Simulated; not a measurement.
AgI: stiffness from a series of strains

```yaml
crystal:
  lattice:
    - [4.58000, 0.00000, 0.00000]
    - [-2.29000, 3.96640, 0.00000]
    - [0.00000, 0.00000, 7.51000]
  atoms:
    - { symbol: Ag, position: [0.33333, 0.66667, 0.00000] }
    - { symbol: Ag, position: [0.66667, 0.33333, 0.50000] }
    - { symbol: I, position: [0.33333, 0.66667, 0.37500] }
    - { symbol: I, position: [0.66667, 0.33333, 0.87500] }
```

Atom numbers follow the list: Ag1, Ag2, I3, I4.

The cell is COD entry 1011050, as deposited and not checked against the literature; nothing was relaxed. It is an old determination, and later ones may differ.

Spin–orbit coupling is left out, though it moves levels of the heavy atoms by tenths of an eV or more.

These are results of an electronic-structure code, DFT, LDA, all-electron LAPW, scalar-relativistic, not measurements.

Sampling and basis: a Γ-centred 8×8×4 k mesh, Fermi–Dirac smearing of 0.02 eV, basis error target 1 meV/atom, no spin polarisation.

The strain is applied along the Cartesian axes of the cell as listed (the other components stay zero). Fractional coordinates are held (clamped ions).

σ is the change of stress from the unstrained cell, whose pressure is -2.24 GPa (positive in compression); in σ tension is positive, so slopes are stress–strain coefficients at that pressure.

Only quantities that a quadratic follows smoothly over the whole series are listed; rougher ones are left out.

| εxx = εyy | σzz (GPa) | σxx (GPa) |
| --- | --- | --- |
| -0.0200 | -0.55 | -1.74 |
| -0.0100 | -0.26 | -0.81 |
| 0.0000 | 0.00 | 0.00 |
| 0.0200 | 0.44 | 1.28 |

Problem. Fit the series and read off the stiffness at zero strain.

Solution. Least-squares fits y = p0 + p1 x + p2 x² to the rows give σzz (GPa): p1 = 24.7, p2 = -140; σxx (GPa): p1 = 75.5, p2 = -580. So C13 + C23 = 25 GPa and C11 + C12 = 75 GPa, for these axes.

Problem. One run, at εxx = εyy = 0.0100, is withheld. Predict its row.

Solution. The fits give 0.23, 0.70; the run gave 0.23, 0.69.

Run times: 5 timed runs behind this (inputs of 4 atoms) took 1.8 to 3.4 min of wall time each (median 1.9 min), on one thread of Arm Neoverse V1. Launch command: `dft run input.yaml --threads 1 --pin off --max-ram 4096MiB --backend cpu --events-out ev --progress --plain --runs-dir out`. The hosts were shared with other jobs. The program was a development build.
